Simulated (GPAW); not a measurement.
# MnRh: equation of state with r2SCAN

The system is MnRh.

```
Rh Mn
1.0
     3.04400    0.00000    0.00000
     0.00000    3.04400    0.00000
     0.00000    0.00000    3.04400
Rh Mn
1 1
Cartesian
  1.5220 1.5220 1.5220
  0.0000 0.0000 0.0000
```

* Program: GPAW 26.7.0
* Task: equation of state
* Functional: r2SCAN
* Potentials or basis: GPAW PAW data sets (gpaw-data 1.2.1)
* Cutoff: 600 eV
* Basis: pw
* k mesh: 9 × 9 × 9
* Occupations: fermi-dirac, width 0.05 eV
* Spin: collinear spin, ferromagnetic start
* Starting moments: [0.6, 4.0] μB

| Property | Result |
| --- | --- |
| Equilibrium volume | 14.01 Å³/atom (rough: see the caveat) |
| Bulk modulus | 184 GPa (rough) |

Energy against volume, from the lowest point:
| volume (Å³/atom) | energy (meV/atom) |
| --- | --- |
| 13.257 | 26.07 |
| 13.539 | 9.55 |
| 13.821 | 1.18 |
| 14.103 | 0.00 |
| 14.385 | 5.13 |
| 14.667 | 15.68 |
| 14.949 | 30.85 |

Run time: 5.5 min on 4 MPI ranks on Arm Neoverse V1, with other jobs on the host, peak memory 0.68 GiB a rank.

Caveat: the PAW data sets were made with another functional, which shifts forces and pressure a little.
